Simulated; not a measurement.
The system is ThS.

```
Th S
1.0
     0.00000    2.84100    2.84100
     2.84100    0.00000    2.84100
     2.84100    2.84100    0.00000
Th S
1 1
Direct
  0.00000 0.00000 0.00000
  0.50000 0.50000 0.50000
```

Base run:

```yaml
Program: an electronic-structure code
Functional: PBEsol
Potentials_or_basis: built-in PAW
Cutoff: 420 eV
Density_cutoff: 1680 eV
k_mesh: 8 × 8 × 8
Occupations: fermi-dirac, width 0.05 eV
Spin: no spin polarisation
```

Its results: band gap on the k mesh none (metal or under the smearing width); pressure -1.8 GPa.

Question: After a change of settings the same cell gave: band gap on the k mesh none (metal or under the smearing width); pressure 2.9 GPa. Which change was it?
A. functional from PBEsol to r2SCAN; cutoff from 420 eV to 500 eV; density cutoff from 1680 eV to 2000 eV
B. functional from PBEsol to LDA
C. functional from PBEsol to BLYP

Answer: A.

Caveats: spin-orbit coupling is left out, which moves the levels of the heavy elements; the PAW data sets come from PBE, with cores solved anew for the run's functional, which leaves a small shift of forces and pressure; the magnetic or orbital state may not be the lowest (some runs).

Not every run made on this cell is shown here.

Cost: 6 timed runs behind this (inputs of 2 atoms) took 1.3 to 23 s of wall time each (median 1.8 s), on 2 threads of various Arm Neoverse and Intel Xeon processors. Of these: BLYP band structure, 1.3 s; r2SCAN band structure (2 runs), 1.8 to 2.8 s each. This isn't a like-for-like benchmark. The hosts were shared, and the program was a development build.
